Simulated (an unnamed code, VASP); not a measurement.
## One calculation of BaO, two programs

The input INCAR:

```
PREC = Accurate ; ENCUT = 520
EDIFF = 1E-7 ; ISMEAR = 0
SIGMA = 0.05 ; LREAL = False
LASPH = True ; NELM = 100
ALGO = Normal ; ISIF = 2
LWAVE = False ; LCHARG = False
GGA = CA ; NBANDS = 24
```

KPOINTS

```
Automatic mesh
0
Gamma
  9 9 6
```

Contents of POSCAR:

```
BaO
1.0
    4.4481736484      0.0000000000      0.0000000000
   -2.2240868242      3.8522313800      0.0000000000
    0.0000000000      0.0000000000      5.4599519773
Ba O
2 2
Direct
    0.6666666667      0.3333333333      0.4375743965
    0.3333333333      0.6666666667      0.9375743965
    0.6666666667      0.3333333333      0.9374256035
    0.3333333333      0.6666666667      0.4374256035
```

Input for the unnamed code:

```yaml
crystal:
  lattice:
    - [4.4481736484, 0.0, 0.0]
    - [-2.2240868242, 3.85223138, 0.0]
    - [0.0, 0.0, 5.4599519773]
  atoms:
    - { symbol: Ba, position: [0.6666666667, 0.3333333333, 0.4375743965] }
    - { symbol: Ba, position: [0.3333333333, 0.6666666667, 0.9375743965] }
    - { symbol: O, position: [0.6666666667, 0.3333333333, 0.9374256035] }
    - { symbol: O, position: [0.3333333333, 0.6666666667, 0.4374256035] }
basis:
  ecutwfc: 520.0
kpoints:
  mp_grid: { grid: [9, 9, 6] }
hamiltonian:
  xc: lda
scf:
  occupations: { method: gaussian, width: 0.05 }
output:
  forces: true
  stress: true
  eigenvalues: true
```

The cell comes from a database or a generator and needn't be the stable form of this composition.

Alike in both runs: task single point; functional LDA; k mesh 9 × 9 × 6; occupations gaussian, width 0.05 eV; no spin polarisation.

```csv
,VASP,unnamed code
version,VASP 6.6.1,unnamed code
potentials or method,"VASP PAW LDA potentials, release 64 (Ba_sv, O)","scalar-relativistic, plane waves, PAW"
plane-wave cutoff (eV),520,520
valence electrons in the cell,32,32
```

|  | VASP | unnamed code | unnamed code less VASP |
| --- | --- | --- | --- |
| gap on the k mesh at the Fermi level (eV) | 2.04 | 2.01 | -0.034 |
| least direct gap on the mesh (eV) | 2.04 | 2.01 | -0.034 |
| pressure (GPa) | 2.0 | 0.0 | -1.96 |
| largest component of the traceless stress (GPa) | 0.12 | 0.00 | -0.122 |

Caveats: spin-orbit coupling is left out, which moves the levels of the heavy elements; an odd mesh through Γ misses points on the zone boundary, where band edges often lie.

How long it took:

|  | unnamed code | VASP |
| --- | --- | --- |
| wall time | 12 s | not given |
| run on | 1 thread | 1 core |
| processor | Arm Neoverse V1 | Intel Xeon 6975P-C (Granite Rapids) |
| launch command | `dft run input.yaml --threads 1 --pin off --max-ram 2048MiB --backend cpu --events-out ev --progress --plain --runs-dir out` | `mpirun -np 1 vasp_std > vasp.out` |

Each run was timed once on a host shared with other jobs, which can slow it. A run may also have computed things that aren't shown. The unnamed code was a development build.
